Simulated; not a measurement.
# FeSe (P4/nmm): electronic heat capacity and spin susceptibility from the density of states

Method: DFT PBE+D3(BJ), scalar-relativistic, plane waves, PAW.

Plane waves to 420 eV, a k mesh through Γ of 12×12×8 on the computed 4-atom cell and Gaussian smearing (0.10 eV); no spin polarisation.

Relaxed cell: P4/nmm, a = 3.632 Å, b = 3.632 Å, c = 5.354 Å, α = 90.00°, β = 90.00°, γ = 90.00°, 4 atoms in the primitive cell.

The density of states at the Fermi level is 3.014 states/eV in the cell of 4 atoms (2 formula units; both spins, tetrahedra on a 18×18×12 mesh).

Q: What Sommerfeld coefficient and Pauli susceptibility does this give?

A: Per formula unit N(E_F) = 1.507 states/eV. γ = (π²/3) k_B² N(E_F) N_A = 2.357 mJ/(mol K²) per state/eV, so γ = 3.6 mJ/(mol K²), a mole of formula units. χ_P = μ_B² N(E_F) N_A = 3.23×10⁻⁵ emu/mol per state/eV gives 4.9×10⁻⁵ emu/mol. This is the bare band result: a measured γ of the same phase is as a rule larger by a factor 1 + λ from phonons and spin fluctuations, the spin part of χ is larger by the Stoner factor, and a measured χ also holds orbital and core terms. N(E_F) at one energy is sensitive to the mesh where the density of states has sharp peaks.

Spin polarisation was left out, and a magnetic state may lie lower.

A ferromagnetic start lost its moments in a first run, so spin was left out; other magnetic orders weren't tried.

Cost: 1 run of about 1.9 core-minutes, on Arm Neoverse V1 (shared hosts).